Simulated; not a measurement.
## MgSe: eigenvalues along the path

```yaml
crystal:
  lattice:
    - [4.13704, 0.00000, 0.00000]
    - [-2.06852, 3.58278, 0.00000]
    - [0.00000, 0.00000, 6.81672]
  atoms:
    - { symbol: Mg, position: [0.66667, 0.33333, 0.49831] }
    - { symbol: Mg, position: [0.33333, 0.66667, 0.99831] }
    - { symbol: Se, position: [0.66667, 0.33333, 0.87669] }
    - { symbol: Se, position: [0.33333, 0.66667, 0.37669] }
```

Atoms are numbered in the order listed.

The cell is the one relaxed in the Materials Project (mp-1018040), not relaxed further here; entries there can be hypothetical. The listed cell was then made from it by scaling, straining or moving an atom.

These are results of DFT, PBEsol, all-electron LAPW, scalar-relativistic, not measurements.

Sampling and basis: a Γ-centred 7×7×4 k mesh, Fermi–Dirac smearing of 0.01 eV, basis error target 0.5 meV/atom, no spin polarisation.

Path points, in fractions of the reciprocal vectors: Γ (0.000, 0.000, 0.000), M (0.500, 0.000, 0.000), K (0.333, 0.333, 0.000), A (0.000, 0.000, 0.500), L (0.500, 0.000, 0.500), H (0.333, 0.333, 0.500). Levels in eV from the valence-band top; bands 27 to 39, counted from the lowest band of the run. The gap is 2.72 eV, direct at Γ.

```
# k(1/Å) point b27 b28 b29 b30 b31 b32 b33 b34 b35 b36 b37 b38 b39
0.000 Γ -11.79 -11.18 -3.40 -0.42 -0.42 0.00 0.00 0.00 2.72 4.09 6.95 6.95 7.25
0.175 - -11.74 -11.15 -3.32 -0.81 -0.52 -0.44 -0.04 -0.03 3.21 4.51 6.62 7.16 7.37
0.351 - -11.61 -11.09 -3.09 -1.61 -1.23 -0.74 -0.16 -0.13 4.06 5.01 6.47 6.60 7.43
0.526 - -11.43 -11.01 -2.78 -2.35 -1.94 -0.97 -0.40 -0.27 4.52 4.82 5.63 7.06 7.29
0.701 - -11.25 -10.97 -3.00 -2.50 -2.19 -1.13 -0.75 -0.38 4.30 4.73 5.22 7.04 7.43
0.877 M -11.17 -10.97 -3.18 -2.65 -1.97 -1.19 -0.97 -0.42 4.18 4.61 5.15 6.96 7.92
0.978 - -11.16 -10.97 -3.15 -2.63 -1.95 -1.29 -0.98 -0.52 4.38 4.65 5.24 6.94 7.89
1.079 - -11.14 -10.96 -3.06 -2.58 -1.90 -1.55 -1.02 -0.79 4.59 4.91 5.60 6.93 7.79
1.181 - -11.10 -10.97 -2.93 -2.51 -1.97 -1.70 -1.12 -1.09 4.42 5.66 6.18 6.99 7.61
1.282 - -11.05 -10.98 -2.74 -2.46 -2.26 -1.57 -1.37 -1.22 4.28 6.44 6.74 7.13 7.34
1.383 K -11.01 -11.01 -2.54 -2.47 -2.47 -1.46 -1.39 -1.39 4.22 6.86 7.07 7.07 7.34
1.586 - -11.14 -10.96 -2.68 -2.59 -1.93 -1.86 -1.20 -0.96 4.48 6.32 6.44 6.87 6.92
1.788 - -11.34 -10.98 -2.63 -2.37 -2.17 -1.32 -0.73 -0.54 5.20 5.44 5.95 6.30 6.78
1.991 - -11.56 -11.06 -2.99 -1.68 -1.62 -0.80 -0.31 -0.22 4.40 5.55 6.02 6.30 7.10
2.193 - -11.73 -11.15 -3.29 -0.88 -0.69 -0.44 -0.06 -0.05 3.35 4.63 6.53 7.18 7.45
2.396 Γ -11.79 -11.18 -3.40 -0.42 -0.42 0.00 0.00 0.00 2.72 4.09 6.95 6.95 7.25
2.488 - -11.78 -11.20 -3.34 -0.41 -0.41 -0.17 -0.01 -0.01 2.90 4.11 6.94 6.94 7.18
2.580 - -11.74 -11.25 -3.17 -0.58 -0.39 -0.39 -0.04 -0.04 3.30 4.18 6.93 6.93 7.02
2.672 - -11.68 -11.32 -2.90 -1.09 -0.34 -0.34 -0.09 -0.09 3.76 4.26 6.86 6.95 6.95
2.764 - -11.60 -11.41 -2.54 -1.61 -0.28 -0.28 -0.15 -0.15 4.13 4.33 6.83 7.02 7.02
2.856 A -11.51 -11.51 -2.10 -2.10 -0.22 -0.22 -0.22 -0.22 4.32 4.32 7.00 7.00 7.13
3.032 - -11.47 -11.47 -2.12 -2.12 -0.49 -0.49 -0.29 -0.29 4.69 4.69 6.36 6.36 7.37
3.207 - -11.36 -11.36 -2.28 -2.28 -0.90 -0.90 -0.46 -0.46 4.99 4.99 6.14 6.14 7.47
3.383 - -11.23 -11.23 -2.70 -2.70 -1.01 -1.01 -0.65 -0.65 4.53 4.53 6.10 6.10 8.10
3.558 - -11.11 -11.11 -3.10 -3.10 -0.93 -0.93 -0.79 -0.79 4.13 4.13 5.74 5.74 8.67
3.733 L -11.07 -11.07 -3.25 -3.25 -0.88 -0.88 -0.84 -0.84 3.99 3.99 5.58 5.58 8.66
3.835 - -11.06 -11.06 -3.23 -3.23 -1.07 -1.07 -0.74 -0.74 4.10 4.10 5.67 5.67 8.11
3.936 - -11.05 -11.05 -3.16 -3.16 -1.37 -1.37 -0.67 -0.67 4.37 4.37 5.93 5.93 7.52
4.037 - -11.03 -11.03 -3.07 -3.07 -1.70 -1.70 -0.63 -0.63 4.66 4.66 6.16 6.16 7.30
4.138 - -11.01 -11.01 -2.97 -2.97 -1.97 -1.97 -0.59 -0.59 4.90 4.90 6.01 6.01 7.76
4.240 H -11.01 -11.01 -2.92 -2.92 -2.08 -2.08 -0.58 -0.58 4.99 4.99 5.88 5.88 8.15
4.442 - -11.05 -11.05 -2.96 -2.96 -1.77 -1.77 -0.64 -0.64 4.84 4.84 6.22 6.22 7.68
4.645 - -11.16 -11.16 -2.77 -2.77 -1.25 -1.25 -0.76 -0.76 4.90 4.90 6.51 6.51 7.11
4.847 - -11.32 -11.32 -2.37 -2.37 -0.95 -0.95 -0.60 -0.60 5.19 5.19 6.06 6.06 7.18
5.050 - -11.46 -11.46 -2.13 -2.13 -0.55 -0.55 -0.32 -0.32 4.80 4.80 6.24 6.24 7.44
5.252 A -11.51 -11.51 -2.10 -2.10 -0.22 -0.22 -0.22 -0.22 4.32 4.32 7.00 7.00 7.13
```

The run behind this (4 atoms in its input) took 43 s (wall time) on one thread of Arm Neoverse V2, with a peak memory of 0.37 GiB. The command was `dft run input.yaml --threads 1 --pin off --max-ram 6144MiB --backend cpu --events-out ev --progress --plain --runs-dir out`. The host was shared with other jobs. The program was a development build.
